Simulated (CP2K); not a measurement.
MoPt in CP2K: the effect of functional

The system is MoPt.

```
Pt Mo
1.0
     2.82147    0.00000    0.00000
    -1.41074    2.44347    0.00000
     0.00000    0.00000    4.52709
Pt Mo
1 1
Direct
  0.33333 0.66667 0.50000
  0.66667 0.33333 0.00000
```

The cell comes from a database or a generator and needn't be the stable form of this composition.

Alike in all runs:

```yaml
Program: CP2K 2026.2
Task: single point
Potentials_or_basis: POTENTIAL_UZH Pt GTH-PBE-q18, Mo GTH-PBE-q14; TZVP-MOLOPT-PBE-GTH basis
Density_cutoff: 9184 eV
k_mesh: 11 × 11 × 6
Occupations: fermi-dirac, width 0.05 eV
Spin: no spin polarisation
```

**Question.** One run gave: pressure -9.5 GPa. Which functional did it use?
A. RPBE
B. LDA
C. rev-vdW-DF2
D. PBEsol
E. vdW-DF2

**Answer.** D.

```tsv
functional	pressure (GPa)
LDA	-13.5
PBEsol	-9.5
vdW-DF2	19.5
RPBE	2.4
rev-vdW-DF2	-3.7
r2SCAN	-5.8
```

Caveats: the potentials were made for another functional, which shifts forces and pressure; the basis of atomic orbitals isn't converged, which shifts pressures, moduli and gaps.

Runs at the PBE level aren't shown here.

Time and hardware: 6 timed runs behind this (inputs of 2 atoms) took 84 s to 4.1 min of wall time each (median 1.7 min), on one thread of Intel Xeon 6975P-C (Granite Rapids). For example: vdW-DF2 single point, 84 s; r2SCAN single point, 4.1 min. Each time covers all that its run computed. The hosts were shared, so the times are rough.
